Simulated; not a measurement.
The system is NbB2.

```
CELL_PARAMETERS angstrom
3.08600 0.00000 0.00000
-1.54300 2.67255 0.00000
0.00000 0.00000 3.30600
ATOMIC_POSITIONS crystal
Nb 0.00000 0.00000 0.00000
B 0.66667 0.33333 0.50000
B 0.33333 0.66667 0.50000
```

Base run:

| Property | Result |
| --- | --- |
| Program | unnamed code |
| Functional | PBEsol |
| Potentials or basis | built-in PAW |
| Cutoff | 420 eV (not typed: the program's choice for these potentials) |
| k mesh | 10 × 10 × 8 |
| Occupations | gaussian, width 0.1 eV |
| Spin | no spin polarisation |

Its results: band gap on the k mesh none (metal or under the smearing width); pressure 0.5 GPa.

Problem. After a change of settings the same cell gave: band gap on the k mesh none (metal or under the smearing width); pressure 10.4 GPa. Which change was it?
A. occupations from gaussian, width 0.1 eV to fermi-dirac, width 0.05 eV
B. functional from PBEsol to RPBE
C. functional from PBEsol to LDA; occupations from gaussian, width 0.1 eV to fermi-dirac, width 0.05 eV
D. functional from PBEsol to PBE; occupations from gaussian, width 0.1 eV to gaussian, width 0.05 eV

Solution. B.

RPBE binds less tightly than PBEsol, so the same cell stands under more pressure.

Caveats: the PAW data sets come from PBE, with cores solved anew for the run's functional, which leaves a small shift of forces and pressure.

Wall times with 3 atoms in the input: RPBE single point, 0.98 s; PBE single point, 0.99 s; PBEsol band structure, 1.2 s; LDA band structure, 1.2 s; RPBE band structure, 1.2 s; PBEsol single point, 1.2 s. They ran on 2 threads of Intel Xeon Platinum 8259CL (Skylake/Cascade Lake) or Intel Xeon Platinum 8375C (Ice Lake). This isn't a like-for-like benchmark. The hosts were shared with other jobs. The program was a development build.
